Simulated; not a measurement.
The system is SiO2.

```xyz
9
Lattice="3.9756 2.2953 2.6165 -3.9756 2.2953 2.6165 0.0000 -4.5906 2.6165" Properties=species:S:1:pos:R:3 pbc="T T T"
Si   -0.8574   -1.4851    3.9248
Si   -0.8574    1.4851    3.9248
Si    1.7148    0.0000    3.9248
O    -1.3237    2.2953    2.6165
O     2.6496   -0.0013    2.6165
O    -1.3259   -2.2940    2.6165
O     0.7574    1.3118    3.9248
O     0.7574   -1.3118    3.9248
O    -1.5148    0.0000    3.9248
```

The cell comes from a database or a generator and needn't be the stable form of this composition.

| Item | Value |
| --- | --- |
| Program | unnamed code |
| Task | relaxation of cell and atoms |
| Functional | PBE |
| Dispersion | D3(BJ) |
| Potentials or basis | built-in PAW |
| Cutoff | 420 eV (not typed: the program's choice for these potentials) |
| k mesh | 5 × 5 × 5 |
| Occupations | fermi-dirac, width 0.05 eV |
| Spin | no spin polarisation |

At the start: volume 15.92 Å³/atom.

Problem. How do energy, volume and symmetry change on relaxing?

Solution. It ends after 9 steps and the volume is 16.03 Å³/atom (+0.7 %); space group R32 (No. 155, to 0.05 Å).

Step by step:
```
step  energy change (eV)  largest force (eV/Å)  volume (Å³)
   1              0.0000                0.4248       143.26
   2             -0.0160                0.2829       144.23
   3             -0.0243                0.0766       145.23
   4             -0.0291                0.0782       144.28
   5             -0.0295                0.0120       144.22
   6             -0.0295                0.0004       144.24
   7             -0.0327                0.0005       144.24
   8             -0.0326                0.0004       144.30
   9             -0.0327                0.0004       144.30
```

Final structure:
```cif
data_structure
_symmetry_space_group_name_H-M 'P 1'
_symmetry_Int_Tables_number 1
_cell_length_a 5.2938
_cell_length_b 5.2938
_cell_length_c 5.2938
_cell_angle_alpha 97.392
_cell_angle_beta 97.392
_cell_angle_gamma 97.392
_cell_volume 144.30
loop_
_atom_site_label
_atom_site_type_symbol
_atom_site_fract_x
_atom_site_fract_y
_atom_site_fract_z
_atom_site_occupancy
Si1 Si 0.28387 0.50000 0.71613 1
Si2 Si 0.50000 0.71613 0.28387 1
Si3 Si 0.71613 0.28387 0.50000 1
O1 O 0.33052 0.66948 0.00000 1
O2 O 0.66948 0.00000 0.33052 1
O3 O 0.00000 0.33052 0.66948 1
O4 O 0.69304 0.50000 0.30696 1
O5 O 0.50000 0.30696 0.69304 1
O6 O 0.30696 0.69304 0.50000 1
```

Caveat: the plane-wave basis is chosen anew once the cell has moved, so the energies of steps on either side of that aren't comparable; the pressure holds a Pulay correction of +0.5 GPa for the finite cutoff.

Time and hardware: the PBE+D3(BJ) cell relaxation behind this (9 atoms in its input) took 21 s of wall time on 4 threads of Arm Neoverse V2, with a peak memory of 0.45 GiB. Launch command: `dft run input.yaml --threads 4 --pin off --max-ram 11264MiB --backend cpu --events-out ev --progress --plain --runs-dir out`. The host was shared, and the program was a development build.
